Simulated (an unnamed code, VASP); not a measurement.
# Si24O47 (V_O): VASP beside the unnamed code

Wanted: the spread between two codes on one cell, functional and k mesh. The cell is taken from a series of runs on this material, whose earlier steps may have relaxed, scaled, displaced or heated it; both programs get it as it stands.

Program: the unnamed code. Level of theory: plane waves, with VASP 6.6.1 beside it; HSE06. Results are calculated unless marked as measured.

## Step 1: Starting point

The cell holds 71 atoms: 24 Si and 47 O. Its edges and angles: a = 9.897 Å, b = 9.897 Å, c = 10.883 Å, α = 90.0°, β = 90.0°, γ = 120.0°. It derives from SiO2 (SiO2 (P3_121)). Nearest the centre at fractional (0.294, 0.427, 0.559): Si12 at 1.25 Å, Si4 at 1.41 Å, O45 at 2.15 Å, O30 at 2.40 Å, O46 at 2.45 Å, O25 at 2.46 Å, O32 at 2.56 Å, O33 at 2.70 Å.

Coordinates:

```cif
data_structure
_symmetry_space_group_name_H-M 'P 1'
_symmetry_Int_Tables_number 1
_cell_length_a 9.8968
_cell_length_b 9.8968
_cell_length_c 10.8826
_cell_angle_alpha 90.000
_cell_angle_beta 90.000
_cell_angle_gamma 120.000
_cell_volume 923.11
loop_
_atom_site_label
_atom_site_type_symbol
_atom_site_fract_x
_atom_site_fract_y
_atom_site_fract_z
_atom_site_occupancy
Si1 Si 0.26173 0.26038 0.00021 1
Si2 Si 0.99692 0.23933 0.33706 1
Si3 Si 0.23482 0.99715 0.16807 1
Si4 Si 0.26398 0.27988 0.51746 1
Si5 Si 0.99945 0.23612 0.83147 1
Si6 Si 0.23632 0.99237 0.67026 1
Si7 Si 0.26573 0.76260 0.99969 1
Si8 Si 0.99875 0.73253 0.33412 1
Si9 Si 0.23806 0.49986 0.16775 1
Si10 Si 0.26714 0.75282 0.49508 1
Si11 Si 0.99744 0.73719 0.83713 1
Si12 Si 0.24661 0.46922 0.65034 1
Si13 Si 0.77027 0.27336 0.99882 1
Si14 Si 0.48855 0.24568 0.33905 1
Si15 Si 0.74405 0.00690 0.16418 1
Si16 Si 0.75400 0.26518 0.50271 1
Si17 Si 0.49976 0.23392 0.83400 1
Si18 Si 0.73342 0.99949 0.66702 1
Si19 Si 0.76274 0.76595 0.00066 1
Si20 Si 0.50645 0.74326 0.32837 1
Si21 Si 0.73123 0.50219 0.16809 1
Si22 Si 0.76777 0.76897 0.50063 1
Si23 Si 0.49762 0.72382 0.82544 1
Si24 Si 0.73247 0.50261 0.66945 1
O25 O 0.12714 0.22151 0.41309 1
O26 O 0.29436 0.42254 0.06262 1
O27 O 0.07674 0.36862 0.22925 1
O28 O 0.20076 0.12416 0.10305 1
O29 O 0.35483 0.08107 0.28165 1
O30 O 0.42262 0.31974 0.44098 1
O31 O 0.12949 0.20469 0.89423 1
O32 O 0.07905 0.35821 0.71858 1
O33 O 0.21814 0.12901 0.60495 1
O34 O 0.37009 0.06867 0.77577 1
O35 O 0.42403 0.29011 0.94030 1
O36 O 0.13144 0.70193 0.39233 1
O37 O 0.30364 0.92561 0.06629 1
O38 O 0.07193 0.85997 0.22419 1
O39 O 0.20670 0.63021 0.10592 1
O40 O 0.37165 0.57808 0.27324 1
O41 O 0.43394 0.80976 0.42928 1
O42 O 0.13164 0.70939 0.89543 1
O43 O 0.28477 0.89854 0.57471 1
O44 O 0.06985 0.87073 0.73170 1
O45 O 0.22380 0.59964 0.57678 1
O46 O 0.37769 0.55932 0.75833 1
O47 O 0.41791 0.77762 0.93099 1
O48 O 0.61296 0.20875 0.40491 1
O49 O 0.79175 0.43263 0.05934 1
O50 O 0.56813 0.36836 0.22648 1
O51 O 0.71992 0.14466 0.10763 1
O52 O 0.87398 0.07426 0.27314 1
O53 O 0.90945 0.29512 0.43204 1
O54 O 0.63577 0.20949 0.89383 1
O55 O 0.79343 0.42952 0.56483 1
O56 O 0.56940 0.36670 0.72705 1
O57 O 0.70299 0.13225 0.60809 1
O58 O 0.85971 0.07278 0.77788 1
O59 O 0.93215 0.30687 0.93429 1
O60 O 0.63687 0.71363 0.39305 1
O61 O 0.79683 0.93261 0.05452 1
O62 O 0.57986 0.87128 0.21933 1
O63 O 0.70326 0.63763 0.11062 1
O64 O 0.86071 0.57104 0.27689 1
O65 O 0.92933 0.79462 0.44178 1
O66 O 0.63351 0.70357 0.89151 1
O67 O 0.79956 0.93217 0.56076 1
O68 O 0.57090 0.85955 0.72127 1
O69 O 0.70433 0.63559 0.60723 1
O70 O 0.86285 0.57571 0.77723 1
O71 O 0.92643 0.79403 0.94589 1
```

## Step 2: VASP: single point, HSE06

A single point takes one fixed geometry, so differences don't come from the geometry; what else differs is listed under the comparison.

Lines of VASP's logs that name or quote its potential files are left out.

The run reads the wave functions of an earlier VASP run, which isn't shown here.

Contents of INCAR:

```
SYSTEM = Si24O47
PREC = Accurate
ENCUT = 520
EDIFF = 1E-06
NELM = 100
ISMEAR = 0
SIGMA = 0.01
LREAL = Auto
ALGO = Normal
LHFCALC = .TRUE.
AEXX = 0.25
GGA = PE
HFSCREEN = 0.208
LASPH = .TRUE.
NBANDS = 238
PRECFOCK = Fast
LORBIT = 11
LWAVE = .FALSE.
LCHARG = .FALSE.
ISIF = 2
```

Contents of POSCAR:

```
Si24O47
1.0
    9.8968060870      0.0000000000      0.0000000000
   -4.9484030435      8.5708854877      0.0000000000
    0.0000000000      0.0000000000     10.8826431705
Si O
24 47
Direct
    0.2617257511      0.2603804866      0.0002143973
    0.9969204204      0.2393342354      0.3370646631
    0.2348232167      0.9971464539      0.1680728827
    0.2639814239      0.2798839359      0.5174619649
    0.9994495243      0.2361245498      0.8314715360
    0.2363233251      0.9923652580      0.6702635593
    0.2657340293      0.7626020180      0.9996939787
    0.9987501837      0.7325325380      0.3341243318
    0.2380605119      0.4998611510      0.1677458137
    0.2671422056      0.7528231635      0.4950833424
    0.9974383392      0.7371902355      0.8371256731
    0.2466068202      0.4692247824      0.6503403039
    0.7702668415      0.2733605928      0.9988200705
    0.4885516305      0.2456835599      0.3390520876
    0.7440495959      0.0068961962      0.1641755584
    0.7540043880      0.2651792379      0.5027112485
    0.4997628461      0.2339191542      0.8339979327
    0.7334222107      0.9994857191      0.6670215524
    0.7627433718      0.7659507591      0.0006593843
    0.5064494051      0.7432643545      0.3283737311
    0.7312341558      0.5021872437      0.1680850959
    0.7677693682      0.7689741008      0.5006321413
    0.4976162415      0.7238159200      0.8254404303
    0.7324698499      0.5026073381      0.6694475410
    0.1271369512      0.2215102108      0.4130931589
    0.2943646977      0.4225382344      0.0626192180
    0.0767375166      0.3686206379      0.2292526378
    0.2007605096      0.1241591626      0.1030515067
    0.3548311981      0.0810703522      0.2816489617
    0.4226239047      0.3197365506      0.4409832897
    0.1294875914      0.2046896327      0.8942348698
    0.0790477674      0.3582089091      0.7185815762
    0.2181444879      0.1290141463      0.6049504456
    0.3700938221      0.0686746857      0.7757747150
    0.4240277467      0.2901081899      0.9403044467
    0.1314364431      0.7019270690      0.3923264830
    0.3036388316      0.9256104199      0.0662924934
    0.0719258752      0.8599726827      0.2241855020
    0.2067028633      0.6302059401      0.1059158658
    0.3716471914      0.5780779878      0.2732433889
    0.4339387090      0.8097600029      0.4292781285
    0.1316369603      0.7093879771      0.8954328884
    0.2847665976      0.8985355997      0.5747102496
    0.0698463174      0.8707320769      0.7317041664
    0.2238040104      0.5996373250      0.5767799123
    0.3776888450      0.5593183970      0.7583332962
    0.4179125647      0.7776181266      0.9309906259
    0.6129608440      0.2087518084      0.4049090583
    0.7917487883      0.4326260086      0.0593392758
    0.5681324405      0.3683590288      0.2264765469
    0.7199202842      0.1446629208      0.1076306451
    0.8739769660      0.0742642547      0.2731443145
    0.9094529174      0.2951236323      0.4320363960
    0.6357684187      0.2094910108      0.8938274839
    0.7934312175      0.4295244496      0.5648330484
    0.5693973450      0.3667025725      0.7270450222
    0.7029852787      0.1322521913      0.6080909487
    0.8597082639      0.0727799888      0.7778776554
    0.9321502912      0.3068672800      0.9342899951
    0.6368668446      0.7136257555      0.3930466601
    0.7968328483      0.9326104928      0.0545220248
    0.5798634937      0.8712831384      0.2193345344
    0.7032632577      0.6376311121      0.1106197113
    0.8607093344      0.5710373059      0.2768870617
    0.9293321194      0.7946224416      0.4417782746
    0.6335106928      0.7035722208      0.8915072871
    0.7995630579      0.9321717512      0.5607607845
    0.5709011275      0.8595512091      0.7212715104
    0.7043348220      0.6355896587      0.6072344071
    0.8628512557      0.5757100535      0.7772306152
    0.9264284486      0.7940330262      0.9458907702
```

Contents of KPOINTS:

```
Automatic mesh
0
Gamma
1 1 1
0 0 0
```

Potentials, in the order of the species: Si and O (PBE family, release 64).

On the command line:

```bash
> export OMP_NUM_THREADS=3
> mpirun -np 1 vasp_gam
```

Numbers of over 12 decimals in the logs are rounded to 6 here.

The program printed:

```text
[banner, memory and clock lines left out]
running    1 mpi-ranks, on    1 nodes
[...]
Offloading initialized ...    1 GPUs detected
[...]
LDA part: xc-table for (Slater+PW92), standard interpolation
 found WAVECAR, reading the header
 POSCAR, INCAR and KPOINTS ok, starting setup
[...]
reading WAVECAR
 the WAVECAR file was read successfully
 initial charge from wavefunction
 entering main loop
       N       E                     dE             d eps       ncg     rms          rms(c)
DAV:   1    -0.687168765988E+03   -0.68717E+03   -0.11429E+01   544   0.870E+00    0.154E+01
DAV:   2    -0.687258069805E+03   -0.89304E-01   -0.46592E-01   560   0.144E+00    0.112E+01
DAV:   3    -0.687220891465E+03    0.37178E-01   -0.41604E-02   552   0.413E-01    0.673E+00
DAV:   4    -0.687212846176E+03    0.80453E-02   -0.13574E-02   568   0.215E-01    0.384E+00
[...]
DAV:   9    -0.687209299760E+03    0.16654E-04   -0.14550E-05   568   0.107E-02    0.225E-01
DAV:  10    -0.687209297298E+03    0.24614E-05   -0.50571E-06   544   0.673E-03    0.127E-01
DAV:  11    -0.687209298045E+03   -0.74674E-06   -0.17492E-06   368   0.437E-03
   1 F= -.68720930E+03 E0= -.68720930E+03  d E =-.169271E-30
```

Hardware: 1 × NVIDIA H100 80GB HBM3 (shared with other runs) with 1 MPI rank × 3 threads of AMD EPYC 7R13 (Zen 3), shared host.

From OUTCAR (step 2):

```text
  Total      -14.7347343    -21.0570626    -17.6697072      1.5984816     -4.4437909      0.2139044
  in kB      -25.5739463    -36.5471257    -30.6679533      2.7743617     -7.7127464      0.3712575
  external PRESSURE =     -30.9296751 kB  Pullay stress =       0.0000000 kB

 POSITION                                       TOTAL-FORCE (eV/Angst)
 -----------------------------------------------------------------------------------
      1.30178      2.23169      0.00233         0.008557      0.008351      0.001580
      8.68201      2.05131      3.66815         0.027849     -0.001779      0.034183
     -2.61028      8.54643      1.82908        -0.070733      0.007251      0.031099
      1.22759      2.39885      5.63135         0.065943     -0.282926     -0.160933
      8.72292      2.02380      9.04861         0.021651     -0.005963     -0.021967
     -2.57178      8.50545      7.29424        -0.024174     -0.013227     -0.015148
     -1.14374      6.53617     10.87931         0.031610     -0.021501     -0.020294
      6.25957      6.27845      3.63616         0.027072     -0.033245     -0.002709
     -0.11748      4.28425      1.82552        -0.045525     -0.012290     -0.007897
     -1.08142      6.45236      5.38782         0.008520      0.005565      0.005570
      6.22354      6.31837      9.11014         0.018177     -0.020183      0.019483
      0.11871      4.02167      7.07742        -0.271172      0.128090      0.180407
      6.27048      2.34294     10.86980         0.006298      0.026440      0.007240
      3.61936      2.10573      3.68978         0.042961     -0.047743     -0.025606
[...]
-----------------------------------------------------------------------------------
    total drift:                               -0.007451     -0.002195     -0.024984

  FREE ENERGIE OF THE ION-ELECTRON SYSTEM (eV)
  ---------------------------------------------------
  free  energy   TOTEN  =      -687.2092980449 eV

  energy  without entropy=     -687.2092980449  energy(sigma->0) =     -687.20929804

[... 3 further parts left out ...]
[key lines of the parts left out:]
E-fermi :   0.3429
```

The k-mesh is coarse for exact exchange; levels may shift by about 0.1 eV on a finer one. The PAW data sets were made with PBE, which is usual practice but a small mismatch for other functionals.

[end of part 1 of 2]

[Lines on the potential files, build, host, timing and source positions are cut from VASP's logs without a mark.]

[Logs are printed without paths, hosts, clocks, repeated set-up lines and the standing remarks that a program may print on its own settings, such as how far it seeks lower states.]

[Hosts, paths, dates, database ids (printed as entryN), source tags and the programs' standing remarks are cut or masked in the printed files.]

[VASP runs that did not converge can be left out without a line of their own.]
